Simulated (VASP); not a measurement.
The system is Si3N4.

```
Si N
1.0
     7.76600    0.00000    0.00000
    -3.88300    6.72555    0.00000
     0.00000    0.00000    5.62970
Si N
12 16
Direct
  0.07810 0.50710 0.67640
  0.49290 0.57100 0.67640
  0.42900 0.92190 0.67640
  0.50710 0.07810 0.17640
  0.57100 0.49290 0.17640
  0.92190 0.42900 0.17640
  0.25300 0.16790 0.46000
  0.83210 0.08510 0.46000
  0.91490 0.74700 0.46000
  0.16790 0.25300 0.96000
  0.08510 0.83210 0.96000
  0.74700 0.91490 0.96000
  0.00000 0.00000 0.50000
  0.00000 0.00000 0.00000
  0.33333 0.66667 0.63000
  0.66667 0.33333 0.13000
  0.65300 0.61150 0.45250
  0.38850 0.04150 0.45250
  0.95850 0.34700 0.45250
  0.61150 0.65300 0.95250
  0.04150 0.38850 0.95250
  0.34700 0.95850 0.95250
  0.31600 0.31910 0.72050
  0.68090 0.99690 0.72050
  0.00310 0.68400 0.72050
  0.31910 0.31600 0.22050
  0.99690 0.68090 0.22050
  0.68400 0.00310 0.22050
```

Measurements of this composition are mostly on another form, of space group No. 176.

The cell isn't the ideal one: ions relaxed at fixed cell.

| Quantity | Value |
| --- | --- |
| Program | VASP 6.6.1 |
| Task | relaxation of the atoms |
| Functional | PBE |
| Potentials or basis | VASP PAW PBE potentials, release 64 (Si, N) |
| Cutoff | 520 eV |
| k mesh | 4 × 4 × 5 |
| Occupations | fermi-dirac, width 0.02 eV |
| Spin | no spin polarisation |

At the start: pressure 4.3 GPa; volume 10.50 Å³/atom.

Problem. Where does the relaxation end?

Solution. Over 16 steps the energy falls by 34.8 meV/atom; space group P31c (No. 159, to 0.05 Å).

The path:
```csv
step,energy change (eV),largest force (eV/Å),pressure (GPa)
1,0.0000,2.2551,4.30
2,0.9659,3.4446,7.12
3,-0.8025,0.8649,3.90
4,-0.8877,0.5960,3.87
5,-0.8953,0.5235,3.86
6,-0.9441,0.2865,3.79
7,-0.9574,0.1807,3.73
8,-0.9651,0.1105,3.72
9,-0.9656,0.1384,3.71
10,-0.9685,0.0910,3.69
11,-0.9705,0.0931,3.65
12,-0.9728,0.0485,3.66
13,-0.9732,0.0438,3.66
14,-0.9738,0.0235,3.68
15,-0.9739,0.0257,3.69
16,-0.9741,0.0185,3.69
```

Final structure:
```yaml
crystal:
  lattice:
    - [7.76600, 0.00000, 0.00000]
    - [-3.88300, 6.72555, 0.00000]
    - [0.00000, 0.00000, 5.62970]
  atoms:
    - { symbol: Si, position: [0.08221, 0.51165, 0.67890] }
    - { symbol: Si, position: [0.48835, 0.57056, 0.67890] }
    - { symbol: Si, position: [0.42944, 0.91779, 0.67890] }
    - { symbol: Si, position: [0.51165, 0.08221, 0.17890] }
    - { symbol: Si, position: [0.57056, 0.48835, 0.17890] }
    - { symbol: Si, position: [0.91779, 0.42944, 0.17890] }
    - { symbol: Si, position: [0.25349, 0.16776, 0.47192] }
    - { symbol: Si, position: [0.83224, 0.08573, 0.47192] }
    - { symbol: Si, position: [0.91427, 0.74651, 0.47192] }
    - { symbol: Si, position: [0.16776, 0.25349, 0.97192] }
    - { symbol: Si, position: [0.08573, 0.83224, 0.97192] }
    - { symbol: Si, position: [0.74651, 0.91427, 0.97192] }
    - { symbol: N, position: [0.00000, 0.00000, 0.47275] }
    - { symbol: N, position: [0.00000, 0.00000, 0.97275] }
    - { symbol: N, position: [0.33333, 0.66667, 0.62141] }
    - { symbol: N, position: [0.66667, 0.33333, 0.12141] }
    - { symbol: N, position: [0.65598, 0.61058, 0.45167] }
    - { symbol: N, position: [0.38942, 0.04539, 0.45167] }
    - { symbol: N, position: [0.95461, 0.34402, 0.45167] }
    - { symbol: N, position: [0.61058, 0.65598, 0.95167] }
    - { symbol: N, position: [0.04539, 0.38942, 0.95167] }
    - { symbol: N, position: [0.34402, 0.95461, 0.95167] }
    - { symbol: N, position: [0.31624, 0.31867, 0.71886] }
    - { symbol: N, position: [0.68133, 0.99757, 0.71886] }
    - { symbol: N, position: [0.00243, 0.68376, 0.71886] }
    - { symbol: N, position: [0.31867, 0.31624, 0.21886] }
    - { symbol: N, position: [0.99757, 0.68133, 0.21886] }
    - { symbol: N, position: [0.68376, 0.00243, 0.21886] }
```

The PBE relaxation behind this (28 atoms in its input) took 61 min (wall time) on one MPI rank of Intel Xeon Platinum 8259CL (Skylake/Cascade Lake). Command: `mpirun -np 1 vasp_std > vasp.out`. The host was shared with other jobs, which can slow a run.
